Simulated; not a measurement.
input.yaml

```yaml
crystal:
  lattice:
    - [0.0, 3.03421576, 3.03421576]
    - [2.98148072, 0.19412052, 2.84009524]
    - [3.01500176, 2.87361628, 0.16059948]
  atoms:
    - { symbol: Ca, position: [0.0, 0.0, 0.0] }
    - { symbol: Se, position: [0.5, 0.5, 0.5] }
basis:
  ecutwfc: 420
kpoints:
  mp_grid: { grid: [8, 8, 8] }
hamiltonian:
  xc: pbesol
scf:
  occupations: { method: gaussian, width: 0.02 }
output:
  forces: true
  stress: true
  eigenvalues: true
  populations: true
```

It can be run as
```bash
dft run input.yaml --threads 1 --pin off --backend cpu --events-out ev --progress --plain --runs-dir out  # memory cap (--max-ram) not shown
```

These are results of an electronic-structure code, DFT PBEsol, scalar-relativistic, plane waves, PAW, not measurements.

Part of what the program printed, abridged (final results; tables in files aren't shown):

```
SCF 1 converged in 6 iterations: F = -7221.929924 eV  dr2 = 3.15e-9
SCF converged after 6 iterations
Free energy (F): -7221.929924 eV
Harris-Foulkes:  -7221.929924 eV  (|F-HF|=3.45e-10)
Internal energy: -7221.929924 eV  (E = F + TS)
E sigma→0 (E₀):  -7221.929924 eV
Fermi energy:    8.814363 eV
--- Per-component energies (eV) ---
  E_band       = -495.019274
  E_kinetic    = 399.842868
  E_local      = -3129.913135  (includes V_loc(G=0)·N_el)
  E_nonlocal   = -529.164447
  E_hartree    = 1440.497246
  E_xc         = -241.219957
  E_vxc        = -271.158972  (∫ρ·V_xc dr)
  E_paw        = -2703.925880  (= ΣΔE_a)
  E_vpaw       = 154.378567  (= ΣTr[D̂ρ^β])
  E_aug_tail   = -0.000610  (compensation charges beyond the density's cutoff)
  E_ewald      = -2459.173254
  E_core_change = 1.127245  (= ΣΔE_core)
  E_smearing   =  0.000000  (= −TS)
--- Forces (eV/Å), atoms counted from 1 ---
  atom   1  Ca     0.00000000     0.00000000     0.00000000
  atom   2  Se     0.00000000     0.00000000     0.00000000
--- Stress (GPa, compression-positive) ---
       -1.709021      -0.202877       0.202877
       -0.202877       4.107952      -3.755999
        0.202877      -3.755999       4.107952
  P = ⅓ Tr σ = 2.1690 GPa (21.690 kbar)
--- Band table (eV; the first three rows and the last of 150) ---
  k-point 0: bands = ["-38.2959", "-38.2910", "-38.2797", "-38.2734", "-38.2680", "-31.7223", "-12.8122", "-12.8063", "-12.8029", "-4.3473", "7.3676", "7.6260", "8.1843", "10.5926", "10.9285", "11.3333", "11.9606"]
  k-point 1: bands = ["-38.2959", "-38.2910", "-38.2797", "-38.2734", "-38.2679", "-31.7203", "-12.8353", "-12.8149", "-12.8023", "-4.2269", "7.0428", "7.0882", "7.5826", "10.8664", "11.1772", "11.8519", "11.9911"]
  k-point 2: bands = ["-38.2959", "-38.2910", "-38.2798", "-38.2735", "-38.2677", "-31.7154", "-12.9031", "-12.8221", "-12.8006", "-3.9190", "5.6812", "6.5538", "6.9806", "11.2153", "11.7873", "12.2017", "13.0788"]
  k-point 149: bands = ["-38.2959", "-38.2909", "-38.2801", "-38.2735", "-38.2674", "-31.7058", "-12.9470", "-12.8529", "-12.8499", "-3.5521", "5.4053", "5.7357", "6.0412", "11.7093", "11.9316", "12.8569", "13.5561"]
--- Löwdin populations: 2 sites ---
  site symbol q [e]
     0     Ca      8.4282
     1     Se     17.2735
  spilling = 0.011472 (of n_electrons = 26.000000)
```

The calculation finished and met its thresholds.

Run time: the PBEsol single point behind this (2 atoms in its input) needed 13 s of wall time on one thread (processor not recorded). The program was a development build.
